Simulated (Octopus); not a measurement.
**MgSe in Octopus: the effect of functional**

Crystal: MgSe.

```
CELL_PARAMETERS angstrom
0.00000 2.96893 2.96893
2.96893 0.00000 2.96893
2.96893 2.96893 0.00000
ATOMIC_POSITIONS crystal
Se 0.75000 0.75000 0.75000
Mg 0.00000 0.00000 0.00000
```

The cell comes from a database or a generator and needn't be the stable form of this composition.

Alike in all runs:

| Item | Value |
| --- | --- |
| Program | Octopus 16.4 |
| Task | single point |
| Potentials or basis | pseudodojo_pbe (PseudoDojo 0.5, PBE) |
| Grid spacing | 0.145 Å |
| k mesh | 7 × 7 × 7 |
| Occupations | fermi-dirac, width 0.05 eV |
| Spin | no spin polarisation |

```csv
functional,gap on the mesh (eV)
LDA,?
PBEsol,2.51
RPBE,2.85
revPBE,2.80
BLYP,2.79
AM05,2.64
WC,2.51
PW91,2.65
```

Question: What does the run with functional LDA give?

Answer: gap on the mesh 2.40 eV.

Runs at the PBE level aren't shown here.

Cost: 8 timed runs behind this (inputs of 2 atoms) needed 2.1 to 2.6 min of wall time each (median 2.5 min), on one thread of Arm Neoverse V2. Of these: LDA single point, 2.1 min; BLYP single point, 2.6 min. This isn't a like-for-like benchmark. The hosts were shared, so the times are rough.
